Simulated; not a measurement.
## Structure search for Cr₂CoO₄

These are results of DFT PBE, scalar-relativistic, plane waves, PAW, not measurements. Settings: cutoff 420 eV, Γ-centred meshes spaced at most about 0.3 Å⁻¹, and about 0.25 Å⁻¹ or finer for metals (2π included), Gaussian smearing. Spin is collinear in cells that carry moments; the others ran without spin or lost their moments.

The zero of energy is the elements' standard structures at the same level (O₂ as a molecule); no fitted shifts are applied.

These are static total energies at zero pressure. Only the structures computed here compete, so a lower one can exist. Kohn–Sham gaps at this level usually fall short of measured ones. In such compounds of Co and Cr a zero gap at this level may well be an artefact, since no Hubbard U is applied. In P-42m at 11.5 Å³/atom an odd number of electrons in the primitive cell allows no gap without spin; a larger cell or a magnetic state could open one. The magnetic state reached may not be the lowest.

Invented guesses and database cells were relaxed alike, and ends that match in structure, energy and magnetic state were merged. ΔE counts from the first row. Coordination counts O atoms around Co and Cr (those within 1.25 times the shortest such distance or 1.15 times the sum of covalent radii). The ends were matched against large subsets of the Crystallography Open Database and the Materials Project, so a missing match doesn't prove that a structure is unreported.

```csv
#,reached from,type and space group,atoms,Å³/atom,coordination,ΔE (meV/atom),gap on mesh (eV),moments,in databases
1,a cell as deposited in COD,"spinel, Fd-3m (No. 227)",14,10.4,"Cr 6, Co 4",0,0.71,"opposed, 2.3 μB",COD
2,Ag2HgI4 type (P-42m),P-42m (No. 111),7,12.3,"Cr 4, Co 4",251,0.00,"opposed, 2.0 μB",no match
3,Ag2HgI4 type (P-42m),P-42m (No. 111),7,11.5,"Cr 4, Co 4",407,0.00,none,no match
4,random cell,Cmmm (No. 65),7,12.5,"Cr 4, Co 4",506,0.00,"opposed, unequal moments (Cr +2.2, Co -0.7 μB)",no match
```

The lowest: Space group Fd-3m (No. 227), cubic, a = 8.354 Å. Cr has 6 O at 2.00 Å; around Co lie 4 O at 1.97 Å; O has 1 Co at 1.97 Å and 3 Cr at 2.00 Å. Its energy over the elements is −1.653 eV/atom. It is a structure that the Crystallography Open Database (COD) lists.

```
CELL_PARAMETERS angstrom
0.00000 4.17717 4.17717
4.17717 0.00000 4.17717
4.17717 4.17717 0.00000
ATOMIC_POSITIONS crystal
Cr 0.62500 0.62500 0.62500
Cr 0.12500 0.62500 0.62500
Cr 0.62500 0.62500 0.12500
Cr 0.62500 0.12500 0.62500
Co 0.25000 0.25000 0.25000
Co 0.00000 0.00000 0.00000
O 0.38647 0.38647 0.38647
O 0.40940 0.86353 0.86353
O 0.38647 0.38647 0.84060
O 0.86353 0.40940 0.86353
O 0.84060 0.38647 0.38647
O 0.86353 0.86353 0.86353
O 0.38647 0.84060 0.38647
O 0.86353 0.86353 0.40940
```

The second: Space group P-42m (No. 111), tetragonal, a = 4.554 Å, c = 4.136 Å. Around Cr lie 4 O at 1.86 Å; Co has 4 O at 1.93 Å; O is surrounded by 2 Cr at 1.86 Å and 1 Co at 1.93 Å. Counting O atoms around Co and Cr, the first has Cr 6, Co 4 and the second has Cr 4, Co 4. Cells relaxed within their symmetry can be saddle points. Some structure types and database cells were kept out of the candidates from the start, so a known form may be missing.
